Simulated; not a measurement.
# Co3Mo: which magnetic state does the SCF reach?, part 2 of 2

Is Co3Mo magnetic at this level, in which order, and do all starts find it? Single-point runs from several starts follow. System: Co3Mo, the deposited crystal structure (space group P6_3/mmc); the cell holds 8 atoms. Source: COD entry 2310283, which need not be the ambient phase.

DFT PBE, PAW, plane waves, scalar-relativistic. The steps go on from the part before.

## (9) Opposed moments +-+-+-+-, plain SCF

File input.yaml:

```yaml
crystal:
  lattice:
    - [5.12450122, 0.0, 0.0]
    - [-2.56225061, 4.43794824, 0.0]
    - [0.0, 0.0, 4.1125]
  atoms:
    - { symbol: Mo, position: [0.33333333, 0.66666667, 0.25], spin: 2.0 }
    - { symbol: Mo, position: [0.66666667, 0.33333333, 0.75], spin: -2.0 }
    - { symbol: Co, position: [0.8373, 0.6746, 0.25], spin: 3.0 }
    - { symbol: Co, position: [0.1627, 0.8373, 0.75], spin: -3.0 }
    - { symbol: Co, position: [0.3254, 0.1627, 0.25], spin: 3.0 }
    - { symbol: Co, position: [0.1627, 0.3254, 0.75], spin: -3.0 }
    - { symbol: Co, position: [0.8373, 0.1627, 0.25], spin: 3.0 }
    - { symbol: Co, position: [0.6746, 0.8373, 0.75], spin: -3.0 }
magnetization:
  spin_polarized: true
hamiltonian:
  xc: pbe
  pseudopotentials: { kind: paw }
basis:
  ecutwfc: 420
kpoints:
  mp_grid: { grid: [5, 5, 5] }
scf:
  occupations: { method: fermi_dirac, width: 0.1 }
  lower_state_search: "off"
output:
  forces: true
  stress: true
```

The program printed, shortened:

```text
[... 12 lines as in an earlier run ...]
Symmetry: 12 space group operations
Space group: P-6m2 (ITA 187), of the structure as read, at distance tolerance 4.5e-5 Å
Magnetic group: BNS 194.267 (UNI 1497), of the structure as read, at distance tolerance 4.5e-5 Å
k-points: 15 of 125 (time reversal used)
[... 6 lines as in an earlier run ...]
Starting moments: Σ|m| = 22 μB on 8 of 8 sites
Starting magnetic order: antiferromagnet; an inversion exchanges its spin sublattices: spin-degenerate at every k-point
[... 2 lines as in an earlier run ...]
SCF iter   1: F=—  HF=-40671.656147 eV  |F-HF|=—  |Δ(HF+E_count)|=         —  Δρ=2.08e-1 (↑2.08e-1 ↓2.08e-1)  dr2=5.44e1  dr2_m=2.98e1  M=0.000 μB ∫|m|=8.128 μB  β_m=0.30  ethr=3.10e-3  ⟨swp⟩=4.4  Hψ=8744  notcnv=0  defer=204
[...]
[... 1 line as in an earlier run ...]
[...]
spin-set hold released at iteration 7 (site moments contracting): the magnetisation degrees of freedom join the quasi-Newton model from the next iteration; the mixer history was flushed
[...]
WARN: the starting moments were not kept: the SCF closed with an absolute magnetisation of 1.2e-4 μB, where they sum to 22 μB in size (8 sites). That is at most 0.1 of that sum. Measured as dr2_m measures the in/out step, that magnetisation stands 7.4e-9 eV from none, at or under the [...]
The SCF converged. Along the directions that its mixing steps explored, a Ritz value of the dielectric operator 1 − χ₀K read negative at each of the last 4 readings (its real part and the size of its imaginary part sum to between -0.042 and -0.041).
[...]
No search for a lower state was made along the close's negative reading: the deck asks for none (scf.lower_state_search: off) (following: asked_to_warn; scf.lower_state_search in the input reference).
SCF converged after 34 iterations
Magnetization: 0.0001 μB (65.0000 up, 65.0000 down)
Absolute magnetization: 0.0001 μB (∫|ρ↑−ρ↓|, with the PAW one-centre terms)
Spin contamination: 0.0000 ħ² per cell (⟨S²⟩ above its minimum at these occupations)
[...]
Free energy (F): -40669.521913 eV
[...]
E sigma→0 (E₀):  -40669.383263 eV
Entropy (-TS):   -0.277300 eV (-34.663 meV/atom)
Fermi energy:    20.080302 eV
[... 30 lines left out: energy terms, forces, stress ...]
```

Caution: the run may have ended on a state that is not the lowest.

Run time: 51 s. Hardware: 2 threads of an Arm CPU, shared host; peak memory 0.52 GiB.

The run ends in the same state as step 4 (non-magnetic); it took 34 iterations.

## (10) A moment on one site alone, plain SCF

File input.yaml:

```yaml
crystal:
  lattice:
    - [5.12450122, 0.0, 0.0]
    - [-2.56225061, 4.43794824, 0.0]
    - [0.0, 0.0, 4.1125]
  atoms:
    - { symbol: Mo, position: [0.33333333, 0.66666667, 0.25], spin: 2.0 }
    - { symbol: Mo, position: [0.66666667, 0.33333333, 0.75] }
    - { symbol: Co, position: [0.8373, 0.6746, 0.25] }
    - { symbol: Co, position: [0.1627, 0.8373, 0.75] }
    - { symbol: Co, position: [0.3254, 0.1627, 0.25] }
    - { symbol: Co, position: [0.1627, 0.3254, 0.75] }
    - { symbol: Co, position: [0.8373, 0.1627, 0.25] }
    - { symbol: Co, position: [0.6746, 0.8373, 0.75] }
magnetization:
  spin_polarized: true
hamiltonian:
  xc: pbe
  pseudopotentials: { kind: paw }
basis:
  ecutwfc: 420
kpoints:
  mp_grid: { grid: [5, 5, 5] }
scf:
  occupations: { method: fermi_dirac, width: 0.1 }
  lower_state_search: "off"
output:
  forces: true
  stress: true
```

The program printed, shortened:

```text
[... 14 lines as in an earlier run ...]
Magnetic group: BNS 187.209 (UNI 1439), of the structure as read, at distance tolerance 4.5e-5 Å
[... 7 lines as in an earlier run ...]
Starting moments: Σ|m| = 2 μB on 1 of 8 sites
[... 2 lines as in an earlier run ...]
SCF iter   1: F=—  HF=-40679.043520 eV  |F-HF|=—  |Δ(HF+E_count)|=         —  Δρ=1.35e-1 (↑1.35e-1 ↓1.09e-1)  dr2=7.89e1  dr2_m=1.45e0  M=0.171 μB ∫|m|=0.586 μB  β_m=0.30  ethr=3.10e-3  ⟨swp⟩=4.9  Hψ=6877  notcnv=0  defer=17
[...]
[... 1 line as in an earlier run ...]
[...]
spin-set hold released at iteration 7 (site moments contracting): the magnetisation degrees of freedom join the quasi-Newton model from the next iteration; the mixer history was flushed
[...]
SCF iter  47: F=-40669.521913 eV  HF=-40669.521913 eV  |F-HF|=2.33e-10  |Δ(HF+E_count)|=   1.58e-9  Δρ=5.35e-7 (↑5.35e-7 ↓1.38e-7)  dr2=2.57e-10  dr2_m=6.73e-11  M=-0.000 μB ∫|m|=0.000 μB  ethr=1.41e-12  ⟨swp⟩=1.0  Hψ=7089  notcnv=0
WARN: the starting moments were not kept: the SCF closed with an absolute magnetisation of 3.3e-4 μB, where they sum to 2 μB in size (1 site). That is at most 0.1 of that sum. Measured as dr2_m measures the in/out step, that magnetisation stands 3.6e-8 eV from none, at or under the [...]
[... 1 line as in an earlier run ...]
[...]
No search for a lower state was made along the close's negative reading: the deck asks for none (scf.lower_state_search: off) (following: asked_to_warn; scf.lower_state_search in the input reference).
SCF converged after 47 iterations
Magnetization: -0.0002 μB (64.9999 up, 65.0001 down)
Absolute magnetization: 0.0003 μB (∫|ρ↑−ρ↓|, with the PAW one-centre terms)
Spin contamination: 0.0000 ħ² per cell (⟨S²⟩ above its minimum at these occupations)
[...]
Free energy (F): -40669.521913 eV
[...]
E sigma→0 (E₀):  -40669.383263 eV
Entropy (-TS):   -0.277300 eV (-34.663 meV/atom)
Fermi energy:    20.080304 eV
[... 30 lines left out: energy terms, forces, stress ...]
```

Caution: the run may have ended on a state that is not the lowest.

It took 71 s on 2 threads of an Arm CPU, shared host; peak memory 0.48 GiB.

The run ends in the same state as step 4 (non-magnetic); it took 47 iterations.

## (11) All ends together

```
step  iterations  state  moments of Mo1 Mo2 Co3 Co4 Co5 Co6 Co7 Co8 (μB)  total (μB)  gap (eV)  pressure (GPa)  above lowest (meV/atom)
   2          21      1        -0.12 -0.12 0.30 0.30 0.30 0.30 0.30 0.30        1.42      none            -4.0                      0.0
   3          28      1    0.12 0.12 -0.30 -0.30 -0.30 -0.30 -0.30 -0.30       -1.42      none            -4.0                      0.0
   4           7      2          0.00 0.00 0.00 0.00 0.00 0.00 0.00 0.00        0.00      none            -4.3                      0.6
   5          21      1        -0.12 -0.12 0.31 0.31 0.31 0.31 0.31 0.31        1.42      none            -4.0                      0.0
   6          19      1    0.12 0.12 -0.30 -0.30 -0.30 -0.30 -0.30 -0.30       -1.42      none            -4.0                      0.0
   7          25      1        -0.12 -0.12 0.31 0.31 0.31 0.31 0.31 0.31        1.42      none            -4.0                      0.0
   8          18      1        -0.12 -0.12 0.31 0.31 0.31 0.31 0.31 0.31        1.42      none            -4.0                      0.0
   9          34      2          0.00 0.00 0.00 0.00 0.00 0.00 0.00 0.00        0.00      none            -4.3                      0.6
  10          47      2          0.00 0.00 0.00 0.00 0.00 0.00 0.00 0.00        0.00      none            -4.3                      0.6
```

States are numbered from the lowest. Starts by step: 2 parallel moments, plain SCF; 3 opposed moments ++-+--+-, plain SCF; 4 no spin polarisation; 5 spin on, no moments given (the program may seed its own), plain SCF; 6 opposed moments ++------, plain SCF; 7 parallel moments scaled by 0.1, plain SCF; 8 moments ++++++++ scaled by 0.65, plain SCF; 9 opposed moments +-+-+-+-, plain SCF; 10 a moment on one site alone, plain SCF.

The 9 runs of this session took 4.2 min in all, from 3.5 s to 71 s each.

Decimal logarithm of the largest residual (eV) by iteration, counted through all cycles of a run (7 of the 9 runs):

```
iteration  step 2  step 3  step 4  step 5  step 6  step 7  step 10
        1     1.8     1.7    -1.4     2.2     1.7     1.9      1.9
        2     1.1     1.0    -2.1     1.3     1.1     1.0      1.0
        3     1.0     1.1    -3.3     1.0     0.9     0.8      0.8
        4     0.5     0.9    -4.7     0.4     0.5     0.5      0.5
        5     0.7     0.4    -5.9     0.0     0.6    -0.8     -0.5
        9     0.0     0.0       -     0.8     0.4    -3.2     -1.7
       14    -3.1    -0.8       -    -2.7    -3.9    -3.5     -3.9
       18    -5.7    -2.4       -    -5.2    -6.7    -4.1     -3.8
       22       -    -5.2       -       -       -    -6.7     -3.8
       26       -    -5.9       -       -       -       -     -3.7
       30       -       -       -       -       -       -     -3.7
       34       -       -       -       -       -       -     -5.2
       39       -       -       -       -       -       -     -6.6
       43       -       -       -       -       -       -     -7.7
       47       -       -       -       -       -       -     -9.6
```

## (12) Summary of results

The summary covers parts 1 to 2.

| quantity | value |
| --- | --- |
| distinct states | 2 from 9 converged runs |
| lowest state from plain starts | ferrimagnetic |
| its moments | Mo1 -0.12, Mo2 -0.12, Co3 0.31, Co4 0.31, Co5 0.31, Co6 0.31, Co7 0.31, Co8 0.31 μB |
| total moment | 1.42 μB per cell |
| gap on the k-mesh | none |
| pressure | -4.0 GPa |
| largest force | 0.081 eV/Å |
| next state | non-magnetic, 0.6 meV/atom higher |

**Reading.** The 9 converged runs end in 2 distinct states. Switching spin polarisation off costs 0.6 meV/atom in free energy, smearing entropy included. The search isn't exhaustive: larger magnetic cells and non-collinear orders weren't tried.
